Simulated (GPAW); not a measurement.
Sn:

```
Sn
1.0
    -2.94014    2.94014    1.59930
     2.94014   -2.94014    1.59930
     2.94014    2.94014   -1.59930
Sn
2
Direct
  0.00000 0.00000 0.00000
  0.75000 0.25000 0.50000
```

| Item | Value |
| --- | --- |
| Program | GPAW 26.7.0 |
| Task | relaxation of cell and atoms |
| Functional | PBE |
| Potentials or basis | GPAW PAW data sets (gpaw-data 1.2.1) |
| Cutoff | 600 eV |
| Basis | pw |
| k mesh | 7 × 7 × 7 |
| Occupations | fermi-dirac, width 0.05 eV |
| Spin | no spin polarisation |

At the start: pressure 0.9 GPa; volume 27.65 Å³/atom.

Where does the relaxation end?

Over 14 steps the energy falls by 2.0 meV/atom and the volume is 28.19 Å³/atom (+2.0 %); space group I4_1/amd (No. 141, to 0.05 Å).

The path:
```
step  energy change (eV)  largest force (eV/Å)  pressure (GPa)  volume (Å³)
   1              0.0000                0.0000            0.95        55.30
   2             -0.0008                0.0000            0.82        55.44
   3             -0.0021                0.0000            0.58        55.69
   4             -0.0032                0.0000            0.28        56.03
   5             -0.0037                0.0000           -0.04        56.41
   6             -0.0036                0.0000           -0.31        56.73
   7             -0.0036                0.0000           -0.30        56.72
   8             -0.0037                0.0000           -0.28        56.70
   9             -0.0037                0.0000           -0.26        56.66
  10             -0.0038                0.0000           -0.22        56.62
  11             -0.0039                0.0000           -0.18        56.57
  12             -0.0039                0.0000           -0.13        56.51
  13             -0.0040                0.0000           -0.07        56.45
  14             -0.0040                0.0000           -0.01        56.38
```

Final structure:
```
CELL_PARAMETERS angstrom
-2.94900 2.94900 1.62077
2.94900 -2.94900 1.62077
2.94900 2.94900 -1.62077
ATOMIC_POSITIONS crystal
Sn 0.00000 0.00000 0.00000
Sn 0.75000 0.25000 0.50000
```

Caveat: the real-space grid changes only in steps as the cell moves.

The PBE cell relaxation behind this (2 atoms in its input) took 8.5 min on one thread of Arm Neoverse V1. The host was shared with other jobs.
